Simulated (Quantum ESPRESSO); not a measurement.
# CrN (P-6m2) in Quantum ESPRESSO: further runs

Aim: see how the results for CrN move with the level of theory and the settings. Levels: LDA, r2SCAN. Tasks: band structure.

All numbers are computed with Quantum ESPRESSO 7.5; they aren't measurements. Logs are shortened: lines on timing, memory, paths and dates and some standing lists are left out, and cuts for length are marked.

### Step 1. Starting point

Symmetry: P-6m2, No. 187, hexagonal system. The conventional cell has a = 2.672 Å, b = 2.672 Å, c = 2.579 Å, α = 90.00°, β = 90.00°, γ = 120.00°. Cr (site symmetry -6m2) is surrounded by 6 N at 2.01 Å. N (site symmetry -6m2) is surrounded by 6 Cr at 2.01 Å.

The cell comes from a database or a generator and needn't be the stable form of this composition.

### Step 2. Band structure, LDA, collinear spin, ferromagnetic start

pw.in

```
&CONTROL
  calculation = 'scf'
  prefix = 'pwscf'
  outdir = './tmp'
  pseudo_dir = './pseudo'
  tprnfor = .true.
  tstress = .true.
  disk_io = 'low'
/
&SYSTEM
  ibrav = 0
  celldm(1) = 8
  nat = 2
  ntyp = 2
  ecutwfc = 45
  ecutrho = 360
  nbnd = 19
  occupations = 'smearing'
  smearing = 'fd'
  degauss = 0.00367493
  nspin = 2
  starting_magnetization(1) = 0.2143
  starting_magnetization(2) = 0
/
&ELECTRONS
  conv_thr = 4d-10
  electron_maxstep = 120
  mixing_beta = 0.3
/
ATOMIC_SPECIES
Cr    51.9961 cr_lda_v1.5.uspp.F.UPF
N     14.0070 n_lda_v1.2.uspp.F.UPF
CELL_PARAMETERS alat
  0.6311178968622   0.0000000000000   0.0000000000000
 -0.3155589484429   0.5465641314777   0.0000000000000
  0.0000000000000   0.0000000000000   0.6091870140249
ATOMIC_POSITIONS crystal
Cr     0.6666666667    0.3333333333    0.5000000000
N      0.3333333333    0.6666666667    0.0000000000
K_POINTS automatic
11 11 10 0 0 0
```

bands.in

```
&CONTROL
  calculation = 'bands'
  prefix = 'pwscf'
  outdir = './tmp'
  pseudo_dir = './pseudo'
  disk_io = 'low'
  verbosity = 'high'
/
&SYSTEM
  ibrav = 0
  celldm(1) = 8
  nat = 2
  ntyp = 2
  ecutwfc = 45
  ecutrho = 360
  nbnd = 19
  occupations = 'smearing'
  smearing = 'fd'
  degauss = 0.00367493
  nspin = 2
  starting_magnetization(1) = 0.2143
  starting_magnetization(2) = 0
/
&ELECTRONS
  conv_thr = 1d-08
  electron_maxstep = 120
  mixing_beta = 0.3
  diago_full_acc = .true.
  startingwfc = 'random'
/
ATOMIC_SPECIES
Cr    51.9961 cr_lda_v1.5.uspp.F.UPF
N     14.0070 n_lda_v1.2.uspp.F.UPF
CELL_PARAMETERS alat
  0.6311178968622   0.0000000000000   0.0000000000000
 -0.3155589484429   0.5465641314777   0.0000000000000
  0.0000000000000   0.0000000000000   0.6091870140249
ATOMIC_POSITIONS crystal
Cr     0.6666666667    0.3333333333    0.5000000000
N      0.3333333333    0.6666666667    0.0000000000
K_POINTS crystal
60
 0.0000000000  0.0000000000  0.0000000000 1
 0.0833333333  0.0000000000  0.0000000000 1
 0.1666666667  0.0000000000  0.0000000000 1
 0.2500000000  0.0000000000  0.0000000000 1
 0.3333333333  0.0000000000  0.0000000000 1
 0.4166666667  0.0000000000  0.0000000000 1
 0.5000000000  0.0000000000  0.0000000000 1
 0.4444444444  0.1111111111  0.0000000000 1
 0.3888888889  0.2222222222  0.0000000000 1
 0.3333333333  0.3333333333  0.0000000000 1
 0.2916666667  0.2916666667  0.0000000000 1
 0.2500000000  0.2500000000  0.0000000000 1
 0.2083333333  0.2083333333  0.0000000000 1
 0.1666666667  0.1666666667  0.0000000000 1
 0.1250000000  0.1250000000  0.0000000000 1
 0.0833333333  0.0833333333  0.0000000000 1
 0.0416666667  0.0416666667  0.0000000000 1
 0.0000000000  0.0000000000  0.0000000000 1
 0.0000000000  0.0000000000  0.0833333333 1
 0.0000000000  0.0000000000  0.1666666667 1
 0.0000000000  0.0000000000  0.2500000000 1
 0.0000000000  0.0000000000  0.3333333333 1
 0.0000000000  0.0000000000  0.4166666667 1
 0.0000000000  0.0000000000  0.5000000000 1
 0.0714285714  0.0000000000  0.5000000000 1
 0.1428571429  0.0000000000  0.5000000000 1
 0.2142857143  0.0000000000  0.5000000000 1
 0.2857142857  0.0000000000  0.5000000000 1
 0.3571428571  0.0000000000  0.5000000000 1
 0.4285714286  0.0000000000  0.5000000000 1
 0.5000000000  0.0000000000  0.5000000000 1
 0.4583333333  0.0833333333  0.5000000000 1
 0.4166666667  0.1666666667  0.5000000000 1
 0.3750000000  0.2500000000  0.5000000000 1
 0.3333333333  0.3333333333  0.5000000000 1
 0.2962962963  0.2962962963  0.5000000000 1
 0.2592592593  0.2592592593  0.5000000000 1
 0.2222222222  0.2222222222  0.5000000000 1
 0.1851851852  0.1851851852  0.5000000000 1
 0.1481481481  0.1481481481  0.5000000000 1
 0.1111111111  0.1111111111  0.5000000000 1
 0.0740740741  0.0740740741  0.5000000000 1
 0.0370370370  0.0370370370  0.5000000000 1
 0.0000000000  0.0000000000  0.5000000000 1
 0.5000000000  0.0000000000  0.5000000000 1
 0.5000000000  0.0000000000  0.4285714286 1
 0.5000000000  0.0000000000  0.3571428571 1
 0.5000000000  0.0000000000  0.2857142857 1
 0.5000000000  0.0000000000  0.2142857143 1
 0.5000000000  0.0000000000  0.1428571429 1
 0.5000000000  0.0000000000  0.0714285714 1
 0.5000000000  0.0000000000  0.0000000000 1
 0.3333333333  0.3333333333  0.0000000000 1
 0.3333333333  0.3333333333  0.0714285714 1
 0.3333333333  0.3333333333  0.1428571429 1
 0.3333333333  0.3333333333  0.2142857143 1
 0.3333333333  0.3333333333  0.2857142857 1
 0.3333333333  0.3333333333  0.3571428571 1
 0.3333333333  0.3333333333  0.4285714286 1
 0.3333333333  0.3333333333  0.5000000000 1
```

Potentials or basis: GBRV 1.5 LDA.

Started as:

```bash
OMP_NUM_THREADS=1 mpirun -n 2 pw.x -nk 2 -in pw.in > pw.out
OMP_NUM_THREADS=1 mpirun -n 2 pw.x -nk 2 -in bands.in > bands.out
```

pw.out:

```text
This program is part of the open-source Quantum ESPRESSO suite
     for quantum simulation of materials; please cite
         "P. Giannozzi et al., J. Phys.:Condens. Matter 21 395502 (2009);
         "P. Giannozzi et al., J. Phys.:Condens. Matter 29 465901 (2017);
         "P. Giannozzi et al., J. Chem. Phys. 152 154105 (2020);
     in publications or presentations arising from this work. More details at

     Message from routine setup:
     using ibrav=0 with symmetry is DISCOURAGED, use correct ibrav instead

     K-points division:     npool     =       2
     Subspace diagonalization in iterative solution of the eigenvalue problem:
     a serial algorithm will be used

     G-vector sticks info
     --------------------
     sticks:   dense  smooth     PW     G-vecs:    dense   smooth      PW
     Sum         637     313    109                12425     4365     863

     Using Slab Decomposition

     bravais-lattice index     =            0
     lattice parameter (alat)  =       8.0000  a.u.
     unit-cell volume          =     107.5901 (a.u.)^3
     number of atoms/cell      =            2
     number of atomic types    =            2
     number of electrons       =        19.00
     number of Kohn-Sham states=           19
     kinetic-energy cutoff     =      45.0000  Ry
     charge density cutoff     =     360.0000  Ry
     scf convergence threshold =      4.0E-10
     mixing beta               =       0.3000
     number of iterations used =            8  plain     mixing
     Exchange-correlation= SLA  PZ   NOGX NOGC
                           (   1   1   0   0   0   0   0)

     celldm(1)=   8.000000  celldm(2)=   0.000000  celldm(3)=   0.000000
     celldm(4)=   0.000000  celldm(5)=   0.000000  celldm(6)=   0.000000

     crystal axes: (cart. coord. in units of alat)
               a(1) = (   0.631118   0.000000   0.000000 )
               a(2) = (  -0.315559   0.546564   0.000000 )
               a(3) = (   0.000000   0.000000   0.609187 )

     reciprocal axes: (cart. coord. in units 2 pi/alat)
               b(1) = (  1.584490  0.914806 -0.000000 )
               b(2) = (  0.000000  1.829611  0.000000 )
               b(3) = (  0.000000 -0.000000  1.641532 )

     PseudoPot. # 1 for Cr read from file:
     cr_lda_v1.5.uspp.F.UPF
     Pseudo is Ultrasoft + core correction, Zval = 14.0
     Generated by new atomic code, or converted to UPF format
     Using radial grid of  857 points,  6 beta functions with:
                l(1) =   0
                l(2) =   0
                l(3) =   1
                l(4) =   1
                l(5) =   2
                l(6) =   2
     Q(r) pseudized with  8 coefficients,  rinner =    0.950   0.950   0.950
                                                       0.950   0.950

     PseudoPot. # 2 for N  read from file:
     n_lda_v1.2.uspp.F.UPF
     Pseudo is Ultrasoft + core correction, Zval =  5.0
     Generated by new atomic code, or converted to UPF format
     Using radial grid of  729 points,  4 beta functions with:
                l(1) =   0
                l(2) =   0
                l(3) =   1
                l(4) =   1
     Q(r) pseudized with  8 coefficients,  rinner =    0.900   0.900   0.900

     atomic species   valence    mass     pseudopotential
     Cr               14.00    51.99610     Cr( 1.00)
     N                 5.00    14.00700     N ( 1.00)

     Starting magnetic structure
     atomic species   magnetization
     Cr              0.214
     N               0.000

     12 Sym. Ops. (no inversion) found

   Cartesian axes

     site n.     atom                  positions (alat units)
         1        Cr     tau(   1) = (   0.3155589   0.1821880   0.3045935  )
         2        N      tau(   2) = (  -0.0000000   0.3643761   0.0000000  )

     number of k points=    96  Fermi-Dirac smearing, width (Ry)=  0.0037
                       cart. coord. in units 2pi/alat
        k(    1) = (   0.0000000   0.0000000   0.0000000), wk =   0.0008264
        k(    2) = (   0.0000000   0.0000000   0.1641532), wk =   0.0016529
        k(    3) = (   0.0000000   0.0000000   0.3283064), wk =   0.0016529
        k(    4) = (   0.0000000   0.0000000   0.4924596), wk =   0.0016529
        k(    5) = (   0.0000000   0.0000000   0.6566128), wk =   0.0016529
        k(    6) = (   0.0000000   0.0000000  -0.8207660), wk =   0.0008264
[... 88 lines left out ...]
        k(   95) = (   0.4321336   0.9148057   0.6566128), wk =   0.0099174
        k(   96) = (   0.4321336   0.9148057  -0.8207660), wk =   0.0049587

     Dense  grid:    12425 G-vectors     FFT dimensions: (  32,  32,  30)

     Smooth grid:     4365 G-vectors     FFT dimensions: (  24,  24,  24)

     Check: negative core charge=   -0.000010
     Generating pointlists ...
     new r_m :   0.1959 (alat units)  1.5672 (a.u.) for type    1
     new r_m :   0.1959 (alat units)  1.5672 (a.u.) for type    2

     Initial potential from superposition of free atoms

     starting charge      18.0000, renormalised to      19.0000

     negative rho (up, down):  2.606E-04 1.625E-04
     Starting wfcs are   14 randomized atomic wfcs +    5 random wfcs

     Self-consistent Calculation

     iteration #  1     ecut=    45.00 Ry     beta= 0.30
     Davidson diagonalization with overlap
     ethr =  1.00E-02,  avg # of iterations =  4.7

     negative rho (up, down):  3.826E-04 7.693E-04

     total energy              =    -195.25027581 Ry
     estimated scf accuracy    <       2.13762747 Ry

     total magnetization       =     0.98 Bohr mag/cell
     absolute magnetization    =     1.04 Bohr mag/cell

     iteration #  2     ecut=    45.00 Ry     beta= 0.30
     Davidson diagonalization with overlap
     ethr =  1.00E-02,  avg # of iterations =  1.7

     negative rho (up, down):  0.000E+00 7.903E-04

     total energy              =    -195.64552492 Ry
     estimated scf accuracy    <       0.49300307 Ry

     total magnetization       =     0.93 Bohr mag/cell
     absolute magnetization    =     1.37 Bohr mag/cell

     iteration #  3     ecut=    45.00 Ry     beta= 0.30
     Davidson diagonalization with overlap
     ethr =  2.59E-03,  avg # of iterations =  1.0

     negative rho (up, down):  0.000E+00 1.143E-03
[... 160 lines left out ...]
     total magnetization       =    -0.00 Bohr mag/cell
     absolute magnetization    =     0.00 Bohr mag/cell

     iteration # 17     ecut=    45.00 Ry     beta= 0.30
     Davidson diagonalization with overlap
     ethr =  4.13E-10,  avg # of iterations =  1.5

     negative rho (up, down):  2.345E-04 2.343E-04

     total energy              =    -195.75705187 Ry
     estimated scf accuracy    <          1.4E-09 Ry

     total magnetization       =    -0.00 Bohr mag/cell
     absolute magnetization    =     0.00 Bohr mag/cell

     iteration # 18     ecut=    45.00 Ry     beta= 0.30
     Davidson diagonalization with overlap
     ethr =  7.53E-12,  avg # of iterations =  1.9

     negative rho (up, down):  2.344E-04 2.343E-04

     Magnetic moment per site  (integrated on atomic sphere of radius R)
     atom   1 (R=0.196)  charge= 11.0753  magn= -0.0000
     atom   2 (R=0.196)  charge=  4.3989  magn= -0.0000

     End of self-consistent calculation

     Number of k-points >= 100: set verbosity='high' to print the bands.

     the Fermi energy is    19.3678 ev

!    total energy              =    -195.75705187 Ry
     estimated scf accuracy    <          2.7E-10 Ry
     smearing contrib. (-TS)   =      -0.00086336 Ry
     internal energy E=F+TS    =    -195.75618851 Ry

     The total energy is F=E-TS. E is the sum of the following terms:
     one-electron contribution =     -53.96615527 Ry
     hartree contribution      =      39.50628084 Ry
     xc contribution           =     -27.59645556 Ry
     ewald contribution        =    -153.69985851 Ry

     total magnetization       =    -0.00 Bohr mag/cell
     absolute magnetization    =     0.00 Bohr mag/cell

     convergence has been achieved in  18 iterations

     negative rho (up, down):  2.344E-04 2.343E-04

     Forces acting on atoms (cartesian axes, Ry/au):

     atom    1 type  1   force =    -0.00000000   -0.00000000    0.00000000
     atom    2 type  2   force =     0.00000000    0.00000000    0.00000000

     Total force =     0.000000     Total SCF correction =     0.000000

     Computing stress (Cartesian axis) and pressure

     negative rho (up, down):  2.344E-04 2.343E-04
          total   stress  (Ry/bohr**3)                   (kbar)     P=     -154.62
  -0.00106145  -0.00000000   0.00000000         -156.14       -0.00        0.00
  -0.00000000  -0.00106145  -0.00000000           -0.00     -156.14       -0.00
   0.00000000   0.00000000  -0.00103039            0.00        0.00     -151.58

=------------------------------------------------------------------------------=
   JOB DONE.
=------------------------------------------------------------------------------=
```

It took 27 s on 2 MPI ranks of Arm Neoverse V2, shared host; peak memory 0.2 GiB.

Results:

- Free energy: -2663.4104 eV
- Pressure: -15.5 GPa
- Band gap on the k mesh: none (metal or under the smearing width)
- Net moment: 0.00 μB per cell
- Absolute moment: 0.00 μB per cell
- Valence electrons inside the program's atomic spheres: Cr 11.08; N 4.40

Levels at the corners of the path, in eV from the Fermi level:
Spin up:
| point | band 6 | band 7 | band 8 | band 9 | band 10 | band 11 | band 12 | band 13 |
| --- | --- | --- | --- | --- | --- | --- | --- | --- |
| Γ | -4.62 | -4.62 | -4.12 | -2.53 | 0.30 | 0.30 | 2.37 | 2.37 |
| M | -8.99 | -4.95 | -3.66 | -3.22 | -0.08 | 1.17 | 1.31 | 3.33 |
| K | -7.64 | -6.88 | -4.89 | -0.90 | -0.80 | -0.06 | 0.61 | 4.14 |
| Γ | -4.62 | -4.62 | -4.12 | -2.53 | 0.30 | 0.30 | 2.37 | 2.37 |
| A | -9.58 | -3.76 | -3.76 | -1.48 | -1.48 | 0.79 | 1.78 | 1.78 |
| L | -7.74 | -7.06 | -5.79 | -1.18 | 0.99 | 1.30 | 2.34 | 4.14 |
| H | -8.50 | -7.44 | -4.74 | -1.50 | 1.03 | 1.70 | 2.86 | 4.42 |
| A | -9.58 | -3.76 | -3.76 | -1.48 | -1.48 | 0.79 | 1.78 | 1.78 |
| L | -7.74 | -7.06 | -5.79 | -1.18 | 0.99 | 1.30 | 2.34 | 4.14 |
| M | -8.99 | -4.95 | -3.66 | -3.22 | -0.08 | 1.17 | 1.31 | 3.33 |
| K | -7.64 | -6.88 | -4.89 | -0.90 | -0.80 | -0.06 | 0.61 | 4.14 |
| H | -8.50 | -7.44 | -4.74 | -1.50 | 1.03 | 1.70 | 2.86 | 4.42 |
Spin down:
```csv
point,band 6,band 7,band 8,band 9,band 10,band 11,band 12,band 13
Γ,-4.62,-4.62,-4.12,-2.53,0.30,0.30,2.37,2.37
M,-8.99,-4.95,-3.66,-3.22,-0.08,1.17,1.31,3.33
K,-7.64,-6.88,-4.89,-0.90,-0.80,-0.06,0.61,4.14
Γ,-4.62,-4.62,-4.12,-2.53,0.30,0.30,2.37,2.37
A,-9.58,-3.76,-3.76,-1.48,-1.48,0.79,1.78,1.78
L,-7.74,-7.06,-5.79,-1.18,0.99,1.30,2.34,4.14
H,-8.50,-7.44,-4.74,-1.50,1.03,1.70,2.86,4.42
A,-9.58,-3.76,-3.76,-1.48,-1.48,0.79,1.78,1.78
L,-7.74,-7.06,-5.79,-1.18,0.99,1.30,2.34,4.14
M,-8.99,-4.95,-3.66,-3.22,-0.08,1.17,1.31,3.33
K,-7.64,-6.88,-4.89,-0.90,-0.80,-0.06,0.61,4.14
H,-8.50,-7.44,-4.74,-1.50,1.03,1.70,2.86,4.42
```

Caveat: the starting moments collapsed, and a magnetic state may lie lower; so large a pressure means that the cell lies far from this level's equilibrium, or that cutoff or potentials fall short. With open d or f shells a metallic result of LDA can be an artefact of self-interaction; +U or a hybrid may open a gap.

### Step 3. Band structure, r2SCAN, collinear spin, ferromagnetic start

Edit pw.in of step 2 so:

```diff
@@ -6,3 +6,2 @@
   tprnfor = .true.
-  tstress = .true.
   disk_io = 'low'
@@ -14,5 +13,5 @@
   ntyp = 2
-  ecutwfc = 45
-  ecutrho = 360
+  ecutwfc = 88
   nbnd = 19
+  input_dft = 'r2scan'
   occupations = 'smearing'
@@ -23,5 +22,6 @@
   starting_magnetization(2) = 0
+  nosym = .true.
 /
 &ELECTRONS
-  conv_thr = 4d-10
+  conv_thr = 1d-08
   electron_maxstep = 120
@@ -30,4 +30,4 @@
 ATOMIC_SPECIES
-Cr    51.9961 cr_lda_v1.5.uspp.F.UPF
-N     14.0070 n_lda_v1.2.uspp.F.UPF
+Cr    51.9961 Cr_ONCV_PBE-1.2.upf
+N     14.0070 N_ONCV_PBE-1.2.upf
 CELL_PARAMETERS alat
@@ -40,2 +40,2 @@
 K_POINTS automatic
-11 11 10 0 0 0
+8 8 8 0 0 0
```

Edit bands.in of step 2 so:

```diff
@@ -13,5 +13,5 @@
   ntyp = 2
-  ecutwfc = 45
-  ecutrho = 360
+  ecutwfc = 88
   nbnd = 19
+  input_dft = 'r2scan'
   occupations = 'smearing'
@@ -22,2 +22,3 @@
   starting_magnetization(2) = 0
+  nosym = .true.
 /
@@ -31,4 +32,4 @@
 ATOMIC_SPECIES
-Cr    51.9961 cr_lda_v1.5.uspp.F.UPF
-N     14.0070 n_lda_v1.2.uspp.F.UPF
+Cr    51.9961 Cr_ONCV_PBE-1.2.upf
+N     14.0070 N_ONCV_PBE-1.2.upf
 CELL_PARAMETERS alat
```

Potentials or basis: SG15 PBE 1.2.

Started as:

```bash
OMP_NUM_THREADS=1 mpirun -n 2 pw.x -nk 2 -in pw.in > pw.out
OMP_NUM_THREADS=1 mpirun -n 2 pw.x -nk 2 -in bands.in > bands.out
```

It took 5 min on 2 MPI ranks of Arm Neoverse V2, shared host; peak memory 0.38 GiB.

The run converged. Its results:

```
Free energy                                           : -2551.2323 eV
Band gap on the k mesh                                : none (metal or under the smearing width)
Net moment                                            : 0.84 μB per cell
Absolute moment                                       : 1.21 μB per cell
Site moments                                          : Cr +0.91; N -0.17 μB
Valence electrons inside the program's atomic spheres : Cr 11.02; N 4.47
```

Levels at the corners of the path, in eV from the Fermi level:
Spin up:
| point | band 6 | band 7 | band 8 | band 9 | band 10 | band 11 | band 12 | band 13 | band 14 | band 15 |
| --- | --- | --- | --- | --- | --- | --- | --- | --- | --- | --- |
| Γ | -5.23 | -5.23 | -4.68 | -2.68 | -0.63 | -0.63 | 2.12 | 2.12 | 6.16 | 16.30 |
| M | -9.49 | -5.59 | -4.28 | -3.48 | -1.01 | 0.41 | 0.72 | 3.05 | 9.64 | 15.07 |
| K | -8.12 | -7.27 | -5.52 | -1.79 | -1.50 | -0.51 | -0.15 | 3.83 | 12.45 | 15.22 |
| Γ | -5.23 | -5.23 | -4.68 | -2.68 | -0.63 | -0.63 | 2.12 | 2.12 | 6.16 | 16.30 |
| A | -10.09 | -4.37 | -4.37 | -2.29 | -2.29 | 0.28 | 1.50 | 1.50 | 11.12 | 11.87 |
| L | -8.30 | -7.53 | -6.45 | -1.69 | 0.15 | 0.67 | 1.62 | 3.83 | 8.70 | 12.86 |
| H | -9.13 | -7.98 | -5.08 | -2.25 | 0.42 | 0.81 | 2.27 | 3.99 | 8.11 | 12.36 |
| A | -10.09 | -4.37 | -4.37 | -2.29 | -2.29 | 0.28 | 1.50 | 1.50 | 11.12 | 11.87 |
| L | -8.30 | -7.53 | -6.45 | -1.69 | 0.15 | 0.67 | 1.62 | 3.83 | 8.70 | 12.86 |
| M | -9.49 | -5.59 | -4.28 | -3.48 | -1.01 | 0.41 | 0.72 | 3.05 | 9.64 | 15.07 |
| K | -8.12 | -7.27 | -5.52 | -1.79 | -1.50 | -0.51 | -0.15 | 3.83 | 12.45 | 15.22 |
| H | -9.13 | -7.98 | -5.08 | -2.25 | 0.42 | 0.81 | 2.27 | 3.99 | 8.11 | 12.36 |
Spin down:
| point | band 7 | band 8 | band 9 | band 10 | band 11 | band 12 |
| --- | --- | --- | --- | --- | --- | --- |
| Γ | -4.78 | -4.03 | -3.02 | 1.32 | 1.32 | 2.82 |
| M | -5.07 | -3.72 | -3.43 | 0.89 | 1.86 | 2.04 |
| K | -7.43 | -5.04 | -0.33 | 0.01 | 0.19 | 1.39 |
| Γ | -4.78 | -4.03 | -3.02 | 1.32 | 1.32 | 2.82 |
| A | -3.86 | -3.86 | -0.77 | -0.77 | 1.07 | 2.34 |
| L | -7.62 | -5.98 | -1.09 | 1.81 | 1.91 | 3.05 |
| H | -7.87 | -5.36 | -1.10 | 1.47 | 2.52 | 3.65 |
| A | -3.86 | -3.86 | -0.77 | -0.77 | 1.07 | 2.34 |
| L | -7.62 | -5.98 | -1.09 | 1.81 | 1.91 | 3.05 |
| M | -5.07 | -3.72 | -3.43 | 0.89 | 1.86 | 2.04 |
| K | -7.43 | -5.04 | -0.33 | 0.01 | 0.19 | 1.39 |
| H | -7.87 | -5.36 | -1.10 | 1.47 | 2.52 | 3.65 |

Caveat: the k mesh is coarse; the potentials were made for another functional, which shifts forces and pressure; a cell with one magnetic atom can't hold antiferromagnetic order, which such compounds often take. With open d or f shells a metallic result of r2SCAN can be an artefact of self-interaction; +U or a hybrid may open a gap.
